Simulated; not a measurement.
## Varying the input for MoF3

All trials start from this input:

```yaml
crystal:
  lattice:
    - [4.10399882, 0.0, 0.0]
    - [0.0, 4.10399882, 0.0]
    - [0.0, 0.0, 4.10399882]
  atoms:
    - { symbol: Mo, position: [0.0, 0.0, 0.0], spin: 1.0 }
    - { symbol: F, position: [0.0, 0.5, 0.0] }
    - { symbol: F, position: [0.5, 0.0, 0.0] }
    - { symbol: F, position: [0.0, 0.0, 0.5] }
basis:
  ecutwfc: 420
kpoints:
  mp_grid: { grid: [4, 4, 4] }
hamiltonian:
  xc: pbe
scf:
  occupations: { method: gaussian, width: 0.1 }
  lower_state_search: "off"
output:
  forces: true
  stress: true
  eigenvalues: true
  populations: true
magnetization:
  spin_polarized: true
```

Command:

```bash
dft run input.yaml --threads 1 --pin off --max-ram 1331MiB --backend cpu --events-out ev --progress --plain --runs-dir out
```

The run converges in 14 SCF iterations on 10 irreducible k-points: pressure 1.88 GPa, gap on the sampled k-points 0.43 eV, cell moment 3.00 μB.

The inputs are trials, many of them unsound on purpose. Their numbers show the effect of the settings and aren't properties of the material. Each trial's input is given as a difference from the reference's; energies are extrapolated to zero smearing where there is one, and pressure is positive in compression.

Trial 1:

```diff
 crystal:
   atoms:
-    - { symbol: Mo, position: [0.0, 0.0, 0.0], spin: 1.0 }
-    - { symbol: F, position: [0.0, 0.5, 0.0] }
-    - { symbol: F, position: [0.5, 0.0, 0.0] }
-    - { symbol: F, position: [0.0, 0.0, 0.5] }
+    - { symbol: Mo, position: [-0.005311057, -0.008971506, -0.0060284244], spin: 1.87 }
+    - { symbol: F, position: [0.0051815402, 0.5074990551, -0.0095312788] }
+    - { symbol: F, position: [0.4928728442, 0.002052346, -0.0009773463] }
+    - { symbol: F, position: [-0.0017572573, 0.0014077742, 0.4876243814] }
 basis:
-  ecutwfc: 420
+  ecutwfc: 15.0
 kpoints:
-  mp_grid: { grid: [4, 4, 4] }
+  mp_grid: { grid: [1, 1, 1], shift: [0.5, 0.5, 0] }
 scf:
-  occupations: { method: gaussian, width: 0.1 }
+  occupations: { method: fermi_dirac, width: 0.025 }
+  mixing: { algorithm: anderson, preconditioner: local_kerker }
+  initial_density: { chi_scale: 0, normalization: atom }
+  max_iter: 300
```

The program refuses the input:

```text
Error: inconsistent input (basis.ecutwfc, kpoints): the smallest per-k basis holds n_pw = 12 plane waves (k-point 0, counted from 0 among those solved) but the deck needs at least 19 band(s) per channel, and no run solves more bands than the smallest per-k basis has plane waves …
```

Next try, with these keys changed back:

```diff
 basis:
-  ecutwfc: 15.0
+  ecutwfc: 420
```

The run converges in 14 SCF iterations on 1 irreducible k-point: energy 273 meV per atom below the reference, pressure -0.24 GPa, largest force 1.266 eV/Å, gap on the sampled k-points 1.57 eV, cell moment 3.00 μB. It warns that the state wasn't tested for a lower one.

Trial 2 (volume scaled):

```diff
 crystal:
   lattice:
-    - [4.10399882, 0.0, 0.0]
-    - [0.0, 4.10399882, 0.0]
-    - [0.0, 0.0, 4.10399882]
+    - [4.324499466, 0.0, 0.0]
+    - [0.0, 4.324499466, 0.0]
+    - [0.0, 0.0, 4.324499466]
   atoms:
-    - { symbol: Mo, position: [0.0, 0.0, 0.0], spin: 1.0 }
+    - { symbol: Mo, position: [0.0, 0.0, 0.0] }
 basis:
-  ecutwfc: 420
+  ecutrho_ratio: 8
+  precision: f64
 kpoints:
-  mp_grid: { grid: [4, 4, 4] }
+  mp_grid: { grid: [1, 3, 1] }
 scf:
-  lower_state_search: "off"
 output:
-  populations: true
 magnetization:
+  initial_magnetization: 5.0
+  spin_locking: { lock_magnetization: hard }
```

The run converges in 16 SCF iterations on 2 irreducible k-points: energy 2.04 eV per atom above the reference, pressure 12.40 GPa, no gap, cell moment 5.00 μB. It warns that an atom started with the most moment that its open shells hold, not with the one typed; that the SCF threshold is loose for the stress; that the mesh lowers the symmetry.

Trial 3 (volume scaled):

```diff
 crystal:
   lattice:
-    - [4.10399882, 0.0, 0.0]
-    - [0.0, 4.10399882, 0.0]
-    - [0.0, 0.0, 4.10399882]
+    - [4.0527454133, 0.0, 0.0]
+    - [0.0, 4.0527454133, 0.0]
+    - [0.0, 0.0, 4.0527454133]
   atoms:
-    - { symbol: Mo, position: [0.0, 0.0, 0.0], spin: 1.0 }
+    - { symbol: Mo, position: [0.0, 0.0, 0.0], spin: 1.87 }
-basis:
-  ecutwfc: 420
+basis: {}
 kpoints:
-  mp_grid: { grid: [4, 4, 4] }
+  mp_grid: { grid: [2, 2, 2], shift: [0, 0, 0.5] }
 hamiltonian:
+  pseudopotentials: { kind: nc }
```

The run converges in 12 SCF iterations on 3 irreducible k-points: at 1320 eV, the cutoff that these potentials take when none is typed, pressure 4.23 GPa, no gap, cell moment 2.50 μB. It warns that the mesh lowers the symmetry.

Trial 4:

```diff
 crystal:
   atoms:
-    - { symbol: Mo, position: [0.0, 0.0, 0.0], spin: 1.0 }
+    - { symbol: Mo, position: [0.0, 0.0, 0.0], spin: 1.87 }
 basis:
+  ecutrho_ratio: 2
 kpoints:
-  mp_grid: { grid: [4, 4, 4] }
+  mp_grid: { grid: [1, 1, 1] }
 hamiltonian:
-  xc: pbe
+  xc: gga
+  dispersion: d4
 scf:
+  mixing: { ndim: 1 }
+  max_iter: 30
+  convergence: { dr2_threshold: "1e-8 eV" }
```

The program refuses the input:

```text
Error: YAML parse error: error: line 17 column 7: hamiltonian.xc: unknown variant `gga`, expected one of `lda`, `lda-pw`, `pw92`, `pbe`, `pbesol`, `rpbe`, `revpbe`, `blyp`, `pbe0`, `revpbe0`, `b3lyp`, `b3lyp5`, `hse06`, `wpbeh`, `hiss`, `lc_wpbe`, `cam_b3lyp`, `hf`, `r2scan` …
```

Next try, with these keys changed back:

```diff
 hamiltonian:
-  xc: gga
+  xc: pbe
```

It warns that the density cutoff lies under the recommended one; that the SCF threshold is loose for the stress. The run stops unconverged after 30 SCF iterations:

```text
Error: did not converge after 30 iterations: dr2 = 3.13e-6 (threshold 1.00e-8), under the density mixer `msr1`, which `scf.mixing.algorithm: auto` chose by the deck's other keys (type `scf.mixing.algorithm: msr1` to keep it); raise `scf.max_iter`, which need not help a stalled SCF …
```

Next try, with these keys changed back:

```diff
 basis:
-  ecutrho_ratio: 2
```

It warns that the SCF threshold is loose for the stress. The run stops unconverged after 30 SCF iterations:

```text
Error: did not converge after 30 iterations: dr2 = 3.17e-6 (threshold 1.00e-8), under the density mixer `msr1`, which `scf.mixing.algorithm: auto` chose by the deck's other keys (type `scf.mixing.algorithm: msr1` to keep it); raise `scf.max_iter`, which need not help a stalled SCF …
```

Next try, with these keys changed back:

```diff
 scf:
-  max_iter: 30
-  convergence: { dr2_threshold: "1e-8 eV" }
+  max_iter: 74
```

The run converges in 41 SCF iterations on 1 irreducible k-point: pressure 12.35 GPa, gap on the sampled k-points 2.56 eV, cell moment 3.00 μB. It warns that the state wasn't tested for a lower one.

Trial 5:

```diff
 crystal:
   atoms:
-    - { symbol: Mo, position: [0.0, 0.0, 0.0], spin: 1.0 }
+    - { symbol: Mo, position: [0.0, 0.0, 0.0], spin: 1.87 }
 kpoints:
-  mp_grid: { grid: [4, 4, 4] }
+  mp_grid: { kspacing: 1.1 }
 scf:
-  occupations: { method: gaussian, width: 0.1 }
+  occupations: { method: fermi_dirac }
+  n_extra_bands: 20
```

The run converges in 13 SCF iterations on 4 irreducible k-points: energy 72.6 meV per atom above the reference, pressure -3.31 GPa, no gap, cell moment 1.53 μB.

Cost: 8 of the runs behind this (inputs of 4 atoms; 2 unconverged or failed) lasted 2.5 to 11 s of wall time each (median 4.1 s), on one thread (processor not recorded). Of these: PBE+D4 single point, 4.1 s; PBE single point (5 runs), 2.7 to 11 s each. This isn't a like-for-like benchmark. The program was a development build.
